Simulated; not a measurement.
**Telling polymorphs of Ge₃N₄ apart by N-14**

All values are calculated (DFT, PBE, plane waves and PAW, scalar-relativistic, 420 eV cutoff), not measured. Q(N-14) = 20.44 mb, I = 1. The cells come from the COD and the Materials Project (computed, not necessarily observed phases), with the atoms as given or relaxed (PBE, cell held). Spin–orbit coupling is left out.

Question: Rank the structures by their largest N-14 |C_Q|, smallest first.
A. Fd-3m, 14 atoms in the cell run; N site: 4 Ge at 1.92–2.01 Å
B. I-43d, 14 atoms in the cell run; N site: 3 Ge at 1.86 Å

Answer: A (2.09 MHz), B (4.33 MHz).

Run times: of two timed runs behind this, the shorter needed 2.7 s of wall time and the longer 22 s, on 1 to 4 threads of AMD EPYC 9R45 (Zen 5) or Arm Neoverse V2. Shared hosts; development build.
